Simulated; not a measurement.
# MoN: from the listed structure to its properties, part 3 of 4

This session takes MoN and sets out to relax cell and atoms, compute bands, density of states and charges and see how the gap depends on the functional.

DFT PBE, scalar-relativistic, plane waves, PAW. Steps at another level of theory say so in their titles or inputs.

## 7. Level of theory: r2SCAN

input.yaml reads:

```yaml
crystal:
  lattice:
    - [2.8592079902, 0.0, 0.0]
    - [-1.4296039951, 2.4761467542, 0.0]
    - [0.0, 0.0, 5.6847197007]
  atoms:
    - { symbol: Mo, position: [0.0, 0.0, 0.0], spin: 1.0 }
    - { symbol: Mo, position: [0.0, 0.0, 0.5], spin: 1.0 }
    - { symbol: "N", position: [0.6666666667, 0.3333333333, 0.25] }
    - { symbol: "N", position: [0.3333333333, 0.6666666667, 0.75] }
basis:
  ecutwfc: 500
kpoints:
  mp_grid: { grid: [18, 18, 8] }
  band_path:
    path:
      - [[0.0, 0.0, 0.0], [0.5, 0.0, 0.0], [0.33333333, 0.33333333, 0.0], [0.0, 0.0, 0.0], [0.0, 0.0, 0.5], [0.5, 0.0, 0.5], [0.33333333, 0.33333333, 0.5], [0.0, 0.0, 0.5]]
      - [[0.5, 0.0, 0.5], [0.5, 0.0, 0.0]]
      - [[0.33333333, 0.33333333, 0.5], [0.33333333, 0.33333333, 0.0]]
    npoints: 14
hamiltonian:
  xc: r2scan
scf:
  occupations: { method: gaussian, width: 0.1 }
  n_extra_bands: 10
output:
  forces: true
  stress: true
  eigenvalues: true
  populations: true
  dos: { projected: true, de: 0.02, nscf_kmesh: { grid: [27, 27, 12] } }
  bader: true
  write_density: true
  write_potential: true
  elf: true
  volumetric_format: npy
magnetization:
  spin_polarized: true
```

Launch:

```console
$ dft run input.yaml --threads 1 --pin off --max-ram 2560MiB --backend cpu --events-out ev --progress --plain --runs-dir out
```

Log:

```text
Warning: RAYON_NUM_THREADS=1 ignored (pool sized by the plan → 1); use --threads N
scf.n_extra_bands = 10 over 19 filled bands (N_el = 38.0): the run solves 29 bands
Engine: dft, x86_64-unknown-linux-gnu
Pseudopotentials: kind: paw
Pseudopotential: Mo, paw, valence charge 14, recommended cutoff 500 eV (meta_gga), Mo.paw
Pseudopotential: N, paw, valence charge 5, recommended cutoff 500 eV (meta_gga), N.paw
Functional definition: r2SCAN
  parameter k0 = 0.174
  parameter k1 = 0.065
  parameter a1 = 4.9479
  exchange = r2scan_x(k0 = k0, k1 = k1, a1 = a1)
  correlation = r2scan_c
Crystal: 4 atoms, lattice volume = 40.247 Å³
Basis set: ecut = 500 eV, 1017 PW (Γ), exchange–correlation on 96×96×180 points (64 copies of the dense FFT grid, shifted against one another)
Bands: 29, of which v1, the nominal top of the filled ones, is band 19 counted from 1 (18 counted from 0)
Symmetry: 24 space group operations
Space group: P63/mmc (ITA 194), of the structure as read, at distance tolerance 3.4e-5 Å
Magnetic group: BNS 194.263 (UNI 1493), of the structure as read, at distance tolerance 3.4e-5 Å
k-points: 185 of 2592
Non-local potential: Mo, projectors of the file, l = 0: 3, l = 1: 2, l = 2: 2, l = 3: 1
Non-local potential: N, projectors of the file, l = 0: 2, l = 1: 2, l = 2: 1
PAW form: soft (Blöchl's): semilocal exchange-correlation on the pseudo side does not see the compensation charge
PAW frozen core: Mo, regenerated for the run's functional (the file was generated under x = pbe(κ = 0.804, μ = 0.2195149727645171), c = pbe(β = 0.06672455060314922))
PAW frozen core: N, regenerated for the run's functional (the file was generated under x = pbe(κ = 0.804, μ = 0.2195149727645171), c = pbe(β = 0.06672455060314922))
PAW one-centre angular grid: Mo, 590 points (default); XC on 160 Gauss nodes
PAW one-centre angular grid: N, 302 points (default); XC on 160 Gauss nodes
Initial density: superposition of atomic densities (chi_scale 0.1, normalization cell, long waves kept (reshape's long-wave potential 0.00 eV rms))
Starting moments: Σ|m| = 2 μB on 2 of 4 sites
Initial wavefunctions: pseudopotential atomic-orbital guess
Functional: x = r2scan, c = r2scan; τ floored in thin density (d = 2e-4 eV/Å³)
SCF iter   1: F=—  HF=-10708.466725 eV  |F-HF|=—  |Δ(HF+E_count)|=         —  Δρ=7.17e-2 (↑7.17e-2 ↓5.97e-2)  dr2=8.24e0  dr2_τ=2.54e-1  dr2_m=1.15e-1  M=0.907 μB ∫|m|=1.054 μB  β_m=0.55  ethr=3.10e-3  ⟨swp⟩=5.5  Hψ=49737  notcnv=0  defer=22
Mixer restart at iter 1: flushing history
preconditioner: auto → Kerker (q_TF=auto, 2.702 Å⁻¹)  [metal: Δε(μ)=0.005 eV  Ē_g=12.940 eV  σ=0.100 eV  W_gap=0.03  n_scr=10 (ndim 8)  ℏωp=27.5 eV  f_vac=0.000  D(μ)=1.66/eV (n_scr^D=10)]
spin=Collinear: Kerker preconditioning applied to the charge; magnetization (m = ρ↑ − ρ↓) channel mixes plain (no charge-response kernel on spin).
SCF iter   2: F=—  HF=-10707.341101 eV  |F-HF|=—  |Δ(HF+E_count)|=    1.13e0  Δρ=4.58e-2 (↑4.58e-2 ↓3.71e-2)  dr2=3.19e0  dr2_τ=1.91e-2  dr2_m=3.77e-2  M=0.769 μB ∫|m|=0.915 μB  β_m=1.00  ethr=3.10e-3  ⟨swp⟩=2.0  Hψ=20531  notcnv=0  defer=828  κ⁻¹=1.0e0(r=1)
SCF iter   3: F=—  HF=-10706.549860 eV  |F-HF|=—  |Δ(HF+E_count)|=   7.91e-1  Δρ=1.78e-2 (↑1.78e-2 ↓1.70e-2)  dr2=2.13e-1  dr2_τ=6.97e-3  dr2_m=2.20e-3  M=0.502 μB ∫|m|=0.626 μB  β_m=1.00  ethr=3.10e-3  ⟨swp⟩=3.3  Hψ=19967  notcnv=0  defer=840  κ⁻¹=7.1e-2(r=2)
SCF iter   4: F=—  HF=-10706.750598 eV  |F-HF|=—  |Δ(HF+E_count)|=         —  Δρ=1.59e-2 (↑1.59e-2 ↓1.47e-2)  dr2=9.40e-2  dr2_τ=6.62e-3  dr2_m=3.14e-2  M=0.076 μB ∫|m|=0.128 μB  β_m=0.36  ethr=5.60e-4  ⟨swp⟩=2.0  Hψ=16027  notcnv=0  defer=938
Mixer restart at iter 4: flushing history
SCF iter   5: F=—  HF=-10706.751872 eV  |F-HF|=—  |Δ(HF+E_count)|=   1.27e-3  Δρ=1.17e-2 (↑1.17e-2 ↓1.10e-2)  dr2=5.20e-2  dr2_τ=1.54e-3  dr2_m=1.63e-2  M=0.050 μB ∫|m|=0.095 μB  β_m=0.30  ethr=2.47e-4  ⟨swp⟩=1.0  Hψ=10730  notcnv=0  defer=950  κ⁻¹=1.0e0(r=1)
SCF iter   6: F=—  HF=-10706.758031 eV  |F-HF|=—  |Δ(HF+E_count)|=   6.16e-3  Δρ=2.71e-3 (↑2.37e-3 ↓2.71e-3)  dr2=3.11e-3  dr2_τ=1.23e-4  dr2_m=4.35e-4  M=0.003 μB ∫|m|=0.021 μB  β_m=0.37  ethr=1.37e-4  ⟨swp⟩=2.4  Hψ=18140  notcnv=0  defer=950  κ⁻¹=4.7e-2(r=2)
SCF iter   7: F=—  HF=-10706.759673 eV  |F-HF|=—  |Δ(HF+E_count)|=   1.64e-3  Δρ=1.02e-3 (↑1.02e-3 ↓9.23e-4)  dr2=4.42e-4  dr2_τ=1.87e-5  dr2_m=1.16e-4  M=-0.005 μB ∫|m|=0.008 μB  β_m=0.36  ethr=8.18e-6  ⟨swp⟩=2.5  Hψ=17710  notcnv=0  defer=950  κ⁻¹=1.7e-3(r=3)
SCF iter   8: F=—  HF=-10706.760066 eV  |F-HF|=—  |Δ(HF+E_count)|=   3.93e-4  Δρ=2.47e-4 (↑2.40e-4 ↓2.47e-4)  dr2=5.45e-5  dr2_τ=1.95e-6  dr2_m=3.27e-6  M=-0.001 μB ∫|m|=0.002 μB  β_m=0.31  ethr=1.16e-6  ⟨swp⟩=2.0  Hψ=16189  notcnv=0  defer=950  κ⁻¹=1.4e-4(r=4)
SCF iter   9: F=—  HF=-10706.760114 eV  |F-HF|=—  |Δ(HF+E_count)|=   4.82e-5  Δρ=1.31e-4 (↑1.31e-4 ↓1.20e-4)  dr2=1.95e-5  dr2_τ=4.01e-7  dr2_m=7.05e-7  M=-0.000 μB ∫|m|=0.001 μB  β_m=0.30  ethr=1.44e-7  ⟨swp⟩=2.3  Hψ=17383  notcnv=0  defer=950  κ⁻¹=9.4e-5(r=5)
SCF iter  10: F=—  HF=-10706.760128 eV  |F-HF|=—  |Δ(HF+E_count)|=   1.36e-5  Δρ=6.19e-5 (↑6.19e-5 ↓5.29e-5)  dr2=3.52e-6  dr2_τ=6.43e-8  dr2_m=2.68e-7  M=-0.000 μB ∫|m|=0.001 μB  β_m=0.30  ethr=5.14e-8  ⟨swp⟩=2.8  Hψ=17441  notcnv=0  defer=950  κ⁻¹=3.7e-5(r=6)
SCF iter  11: F=—  HF=-10706.760130 eV  |F-HF|=—  |Δ(HF+E_count)|=   2.03e-6  Δρ=3.30e-5 (↑3.02e-5 ↓3.30e-5)  dr2=8.90e-7  dr2_τ=2.09e-8  dr2_m=8.30e-8  M=-0.000 μB ∫|m|=0.000 μB  β_m=0.30  ethr=9.27e-9  ⟨swp⟩=2.4  Hψ=16892  notcnv=0  defer=950  κ⁻¹=2.1e-6(r=7)
SCF iter  12: F=—  HF=-10706.760131 eV  |F-HF|=—  |Δ(HF+E_count)|=   6.67e-7  Δρ=9.77e-6 (↑7.63e-6 ↓9.77e-6)  dr2=4.25e-8  dr2_τ=2.16e-9  dr2_m=7.92e-9  M=-0.000 μB ∫|m|=0.000 μB  β_m=0.30  ethr=2.34e-9  ⟨swp⟩=2.0  Hψ=16416  notcnv=0  defer=950  κ⁻¹=2.6e-7(r=8)
SCF iter  13: F=—  HF=-10706.760131 eV  |F-HF|=—  |Δ(HF+E_count)|=   4.51e-8  Δρ=6.18e-6 (↑5.96e-6 ↓6.18e-6)  dr2=1.46e-8  dr2_τ=8.34e-10  dr2_m=4.46e-9  M=-0.000 μB ∫|m|=0.000 μB  β_m=1.00  ethr=1.12e-10  ⟨swp⟩=2.9  Hψ=18669  notcnv=0  defer=950  κ⁻¹=6.2e-8(r=8)
SCF iter  14: F=—  HF=-10706.760131 eV  |F-HF|=—  |Δ(HF+E_count)|=   4.96e-8  Δρ=1.17e-6 (↑1.09e-6 ↓1.17e-6)  dr2=6.00e-10  dr2_τ=1.87e-11  dr2_m=1.45e-11  M=0.000 μB ∫|m|=0.000 μB  β_m=0.61  ethr=3.83e-11  ⟨swp⟩=2.0  Hψ=17845  notcnv=0  defer=950  κ⁻¹=3.6e-8(r=8)
SCF iter  15: F=—  HF=-10706.760131 eV  |F-HF|=—  |Δ(HF+E_count)|=   3.03e-9  Δρ=8.91e-7 (↑8.91e-7 ↓8.46e-7)  dr2=3.70e-10  dr2_τ=1.97e-11  dr2_m=4.33e-11  M=0.000 μB ∫|m|=0.000 μB  β_m=0.57  ethr=1.58e-12  ⟨swp⟩=10.0  Hψ=61135  notcnv=0  κ⁻¹=1.2e-7(r=8)
SCF iter  16: F=-10706.760131 eV  HF=-10706.760131 eV  |F-HF|=8.00e-11  |Δ(HF+E_count)|=   1.16e-9  Δρ=3.52e-7 (↑3.52e-7 ↓2.59e-7)  dr2=3.88e-11  dr2_τ=1.48e-12  dr2_m=1.68e-11  M=0.000 μB ∫|m|=0.000 μB  ethr=1.00e-12  ⟨swp⟩=6.0  Hψ=43763  notcnv=0
SCF 1 converged in 16 iterations: F = -10706.760131 eV  dr2 = 3.88e-11
WARN: the starting moments were not kept: the SCF closed with an absolute magnetisation of 1.0e-5 μB, where they sum to 2 μB in size (2 sites). That is at most 0.1 of that sum. Measured as dr2_m measures the in/out step, that magnetisation stands 1.6e-11 eV from none, at or under the dr2_threshold of 1.0e-7 eV: it is no larger than a step whose dr2_m would equal this threshold. The system may hold no moment; this SCF shows only that its start led to no more than that. To try another start: raise the starting moments (crystal.atoms[].spin, magnetization.per_species, magnetization.initial_magnetization, or on a non-collinear deck that types none of these the spinor_matrix: blocks that start its atoms; where the total moment is fixed, keep their sum and leave initial_magnetization as it is; typed ones take the place of any that the run laid by itself, positive ones on a crystal's lanthanoids without a Hubbard term where scf.initial_density.shell_occupations: [] is typed) or, if the notice of its spin-set hold's release reads "site moments contracting" or "site moments show no strong build", lengthen the hold (scf.mixing.spin_hold: { on: { confirm: 4 } }). Each may lead to a state that holds a moment. A second SCF, from the converged charge density, with the starting moments and any scf.initial_density.shell_occupations laid on it anew, would have followed, and was not run: the deck does not ask for one (magnetization.retry_lost_moments is false, the default). To let it run, set magnetization.retry_lost_moments: true and run the deck again, where that key's refused combinations let it; where memory then withholds it, that run's warning says so.
this state was not tested for a lower state beside it, because the mixer in use, unlike msr1, does not test its closes by its own steps (another_mixer; see scf.mixing.algorithm and scf.lower_state_search)
NSCF: frozen V_eff on 129 k-points
NSCF: frozen V_eff on 525 k-points
SCF converged after 16 iterations
Magnetization: 0.0000 μB (19.0000 up, 19.0000 down)
Absolute magnetization: 0.0000 μB (∫|ρ↑−ρ↓|, with the PAW one-centre terms)
Spin contamination: 0.0000 ħ² per cell (⟨S²⟩ above its minimum at these occupations)
Per-site moments (μB) at R_I (Å): [(2.399455254095373e-6, 0.898528386422916), (2.3994552540730483e-6, 0.898528386422916), (-1.2881016459075049e-6, 0.898528386422916), (-1.288101645964381e-6, 0.898528386422916)]
Free energy (F): -10706.760131 eV
Harris-Foulkes:  -10706.760131 eV  (|F-HF|=8.00e-11)
Internal energy: -10706.750573 eV  (E = F + TS)
E sigma→0 (E₀):  -10706.755352 eV
Entropy (-TS):   -0.009558 eV (-2.389 meV/atom)
Fermi energy:    20.881727 eV
--- Per-component energies (eV) ---
  E_band       = -65.885067
  E_kinetic    = 1146.763362
  E_local      = -1747.097044  (includes V_loc(G=0)·N_el)
  E_nonlocal   = 374.147444
  E_hartree    = 563.533463
  E_xc         = -477.766805
  E_vxc        = -682.838963  (∫ρ·V_xc dr)
  E_paw        = -6691.393333  (= ΣΔE_a)
  E_vpaw       = -327.072518  (= ΣTr[D̂ρ^β])
  E_aug_tail   = 0.000014  (compensation charges beyond the density's cutoff)
  E_vtau       = 43.145629  (kinetic-family band-sum trace: ∫τ·v_τ [+ j·A + Jᵃ·Aᵃ] dr)
  E_ewald      = -3874.436137
  E_core_change = -0.501537  (= ΣΔE_core)
  E_smearing   = -0.009558  (= −TS)
  E_closure    = 0.000000  (closes the sum)
  Σ components = -10706.760131   (vs F -10706.760131, Δ=0.00e0)
--- Forces (eV/Å), atoms counted from 1 ---
  atom   1  Mo     0.00000000     0.00000000     0.00000000
  atom   2  Mo     0.00000000     0.00000000     0.00000000
  atom   3  N      0.00000000     0.00000000     0.00000000
  atom   4  N     -0.00000000    -0.00000000     0.00000000
  max |Σ_I F_I| component: 3.70e-17 eV/Å
--- Stress (GPa, compression-positive) ---
       -3.605173       0.000000       0.000000
        0.000000      -3.605173       0.000000
        0.000000       0.000000      -3.656538
  P = ⅓ Tr σ = -3.6223 GPa (-36.223 kbar)
--- Band table (eV; the first three rows and the last of 370) ---
  k-point 0 ↑: bands = ["-43.2040", "-43.1183", "-17.1727", "-16.3045", "-15.9987", "-15.9987", "-15.9244", "-15.9244", "2.3296", "4.4493", "11.7184", "14.9921", "14.9921", "15.5978", "17.0841", "18.5349", "18.5349", "19.0762", "19.0762", "19.6522", "19.6522", "22.1464", "22.4517", "22.4517", "25.7896", "25.7896", "25.8872", "28.0280", "32.9225"]
  k-point 1 ↑: bands = ["-43.2008", "-43.1216", "-17.1415", "-16.3395", "-15.9959", "-15.9959", "-15.9273", "-15.9273", "2.4001", "4.3508", "11.8600", "15.0607", "15.0607", "15.3884", "17.2737", "17.9910", "17.9910", "19.5765", "19.5765", "19.6973", "19.6973", "21.8592", "22.4795", "22.4795", "25.6304", "25.6304", "26.0562", "28.1243", "32.6901"]
  k-point 2 ↑: bands = ["-43.1915", "-43.1310", "-17.0519", "-16.4385", "-15.9879", "-15.9879", "-15.9354", "-15.9354", "2.6033", "4.0827", "12.2554", "14.8827", "15.2648", "15.2648", "17.2779", "17.2779", "17.7490", "19.8251", "19.8251", "20.0887", "20.0887", "21.1301", "22.6490", "22.6490", "25.1846", "25.1846", "26.5197", "28.2806", "32.2272"]
  k-point 184 ↓: bands = ["-42.9927", "-42.9927", "-16.6990", "-16.6990", "-16.6797", "-16.6797", "-16.5006", "-16.5006", "4.3244", "4.3244", "12.8625", "12.8625", "14.3951", "14.3951", "14.8518", "14.8518", "19.1944", "19.1944", "22.1453", "22.1453", "22.4200", "22.4200", "23.1490", "23.1490", "27.4960", "27.4960", "33.2582", "33.2582", "33.7744"]
--- Löwdin populations: 4 sites ---
  site symbol       q [e]    m [muB]
     0     Mo     13.2697     0.0000
     1     Mo     13.2697     0.0000
     2      N      5.6637    -0.0000
     3      N      5.6637    -0.0000
  spilling = 0.003501 (of n_electrons = 38.000000)
--- Bader charges: 4 sites ---
  site symbol  charge [e]  shift [e]    m [muB]
     0     Mo      1.4803     0.0000     0.0000
     1     Mo      1.4803     0.0000     0.0000
     2      N     -1.4804     0.0000     0.0000
     3      N     -1.4803     0.0000     0.0000
  estimated error of the sums over rays = 4.5e-4 e
```

It took 97 s on 1 thread of Intel Xeon 6975P-C (Granite Rapids), shared host; peak memory 0.98 GiB.

Site by site:

```tsv
atom	Löwdin electrons	Bader charge (e)	Bader volume (Å³)
Mo1	13.27	+1.48	10.9
Mo2	13.27	+1.48	10.9
N3	5.66	-1.48	9.2
N4	5.66	-1.48	9.2
```

bands.tsv at the labelled points (eV, zero at the Fermi level; the bands nearest the Fermi level):

```tsv
point	band 17 up	band 17 dn	band 18 up	band 18 dn	band 19 up	band 19 dn	band 20 up	band 20 dn
Γ	-2.35	-2.35	-1.81	-1.81	-1.81	-1.81	-1.23	-1.23
M	-3.22	-3.22	-3.08	-3.08	0.78	0.78	2.25	2.25
K	-1.13	-1.13	-1.13	-1.13	-0.27	-0.27	-0.27	-0.27
Γ	-2.35	-2.35	-1.81	-1.81	-1.81	-1.81	-1.23	-1.23
A	-1.62	-1.62	-1.62	-1.62	-0.68	-0.68	-0.68	-0.68
L	-3.19	-3.19	-3.19	-3.19	2.30	2.30	2.30	2.30
H	-1.69	-1.69	-1.69	-1.69	1.26	1.26	1.26	1.26
A	-1.62	-1.62	-1.62	-1.62	-0.68	-0.68	-0.68	-0.68
L	-3.19	-3.19	-3.19	-3.19	2.30	2.30	2.30	2.30
M	-3.22	-3.22	-3.08	-3.08	0.78	0.78	2.25	2.25
H	-1.69	-1.69	-1.69	-1.69	1.26	1.26	1.26	1.26
K	-1.13	-1.13	-1.13	-1.13	-0.27	-0.27	-0.27	-0.27
```

Counts of states by energy window (eV from the Fermi level), total and by projection:

```
from  to  total  Mo 4d  N 2p
  -8  -7   2.97   1.09  1.65
  -7  -6   2.46   0.87  1.45
  -6  -5   3.32   1.22  1.96
  -5  -4   1.86   0.68  1.11
  -4  -3   1.05   0.56  0.45
  -3  -2   2.10   1.68  0.35
  -2  -1   1.34   1.18  0.13
  -1   0   1.63   1.28  0.29
   0   1   2.12   1.70  0.34
   1   2   2.26   1.85  0.31
   2   3   3.75   2.99  0.50
   3   4   1.90   1.16  0.41
   4   5   1.96   1.09  0.62
   5   6   1.49   0.78  0.55
```

A further 21 or so states lie below the table's range.

Density in a lattice plane of the grid's cell (edges 2.86 and 5.68 Å, at 0.000 of the third edge), which holds Mo.

Values in e/Å³, 12 rows by 6 columns:
```
5.22 2.94 0.53 0.32 0.53 2.94
0.86 0.55 0.42 0.47 0.42 0.55
0.29 0.31 0.48 0.64 0.47 0.31
0.88 0.55 0.42 0.47 0.42 0.55
5.30 2.93 0.52 0.32 0.52 2.93
6.28 5.09 0.79 0.31 0.79 5.09
5.30 2.93 0.52 0.32 0.52 2.93
0.88 0.55 0.42 0.47 0.42 0.55
0.29 0.31 0.47 0.64 0.48 0.31
0.86 0.55 0.42 0.47 0.42 0.55
5.22 2.94 0.53 0.32 0.53 2.94
6.17 5.19 0.81 0.32 0.81 5.19
```
Columns run along the first of these edges and rows up along the second, over one cell in 6 and 12 even steps from the bottom left corner. Atoms in the plane (fractional): Mo at (0.00, 0.00), Mo at (0.00, 0.50).

ELF in the same plane.

Ten even steps from ' ' (0.17) to '@' (0.76):
```
**%%@@**..  ..  ..**@@%%
@@@@##::  ..::..  ::##@@
++==..  ..==++==..  ..==
      ::++##%%##++::    
    ..--**%%%%%%**--..  
      ::++##%%##++::    
++--..  ..==++==..  ..--
@@@@**::  ..::..  ::**@@
**%%@@**..  ..  ..**@@%%
..++@@%%::  ..  ::%%@@++
**%%@@**..  ..  ..**@@%%
@@@@**::  ..::..  ::**@@
++--..  ..==++==..  ..--
      ::++##%%##++::    
    ..--**%%%%%%**--..  
      ::++##%%##++::    
++==..  ..==++==..  ..==
@@@@##::  ..::..  ::##@@
**%%@@**..  ..  ..**@@%%
  ++@@%%--  ..  --%%@@++
```
Columns run along the first of these edges and rows up along the second, over one cell in 12 and 20 even steps from the bottom left corner. Atoms in the plane (fractional): Mo at (0.00, 0.00), Mo at (0.00, 0.50).

Both are smooth fields of the valence electrons: close to the nuclei they are not physical.

The highest ELF values outside the cores: 0.84 in the shell around N, 0.7 Å from N.

## 8. The same system, input altered

input.yaml reads:

```yaml
crystal:
  lattice:
    - [2.8592079902, 0.0, 0.0]
    - [-1.4296039951, 2.4761467542, 0.0]
    - [0.0, 0.0, 5.6847197007]
  atoms:
    - { symbol: Mo, position: [0.0, 0.0, 0.0], spin: 1.0 }
    - { symbol: Mo, position: [0.0, 0.0, 0.5], spin: 1.0 }
    - { symbol: "N", position: [0.6666666667, 0.3333333333, 0.25] }
    - { symbol: "N", position: [0.3333333333, 0.6666666667, 0.75] }
basis:
  ecutwfc: 500
kpoints:
  mp_grid: { grid: [18, 18, 8] }
hamiltonian:
  xc: r2scan
scf:
  occupations: { method: fermi_dirac, width: 0.3 }
  n_extra_bands: 0
  max_iter: 60
output:
  forces: true
  eigenvalues: true
  stress: true
magnetization:
  spin_polarized: true
```

Launch:

```console
$ dft run input.yaml --threads 1 --pin off --max-ram 2560MiB --backend cpu --events-out ev --progress --plain --runs-dir out
```

Log:

```text
Error: inconsistent input (scf.n_extra_bands): n_bands = 19 cannot host the net starting moment |Σ_I m_I| = 2.0000 μB: with N_el = 38 the majority spin channel must hold (N_el + |M|)/2 = 20.0000 electrons at no more than one per band — at least 20 bands (19 bands cap the reachable moment at 2·n_bands − N_el = 0.0000 μB); raise scf.n_extra_bands until at least 20 bands are solved (omitted, it auto-derives to 26)
```

Run time: 0.11 s. Hardware: 1 thread of Intel Xeon 6975P-C (Granite Rapids), shared host; peak memory 0.1 GiB.

## 9. Reading the log

The run ended at the input check. The line that matters: «inconsistent input (scf.n_extra_bands): n_bands = 19 cannot host the net starting moment |Σ_I m_I| = 2.0000 μB: with N_el = 38 the majority spin channel must hold (N_el + |M|)/2 = 20.0000 electrons at no more than one per band ...»

Look at the input: scf.n_extra_bands is 0. Too few bands are solved: occupations with a smearing or a moment need empty bands above the filled ones.

Remedy: set scf.n_extra_bands to 10.

(Continued in part 4 of 4.)
